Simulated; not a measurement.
## InP: hydrostatic pressure series

These are results of DFT PBE, scalar-relativistic, plane waves, PAW, not measurements. Settings: 420 eV cutoff, 12×12×6 k-mesh, Gaussian smearing of 0.02 eV, no spin polarisation.

Reference structure (relaxed):

```xyz
4
Lattice="4.2063 0.0000 0.0000 -2.1031 3.6427 0.0000 0.0000 0.0000 6.9051" Properties=species:S:1:pos:R:3 pbc="T T T"
In    2.1031    1.2142    3.4537
In    0.0000    2.4285    0.0012
P     2.1031    1.2142    6.0408
P     0.0000    2.4285    2.5882
```

Cell and atoms are relaxed at each pressure within the symmetry of the start, at zero temperature, so transitions that lower the symmetry aren't seen. The k-mesh given is that at zero pressure and may differ at others. Gaps are Kohn–Sham gaps over the whole zone.

Task: Give the structure at 8 GPa.

Result:
```xyz
4
Lattice="4.0579 0.0000 0.0000 -2.0290 3.5142 0.0000 0.0000 0.0000 6.6756" Properties=species:S:1:pos:R:3 pbc="T T T"
In    2.0290    1.1714    3.3417
In    0.0000    2.3428    0.0039
P     2.0290    1.1714    5.8372
P     0.0000    2.3428    2.4994
```
Symmetry: P6_3mc, No. 186, hexagonal system. The conventional cell has a = 4.058 Å, b = 4.058 Å, c = 6.676 Å, α = 90.00°, β = 90.00°, γ = 120.00°. In (site symmetry 3m) has 4 P at 2.49 to 2.50 Å as nearest neighbours. Around P (site symmetry 3m) lie 4 In at 2.49 to 2.50 Å.

This wurtzite form isn't the usual stable structure of the compound.

Cost: 13 of the runs behind this (inputs of 4 atoms) took 36 s to 3 min of wall time each (median 46 s), on one thread of Arm Neoverse N1 or Intel Xeon Platinum 8488C (Sapphire Rapids). Among them: PBE cell relaxation, 41 s. Launch command: `dft run input.yaml --threads 1 --pin off --max-ram 2560MiB --backend cpu --events-out ev --progress --plain --runs-dir out`. The hosts were shared, and the program was a development build.
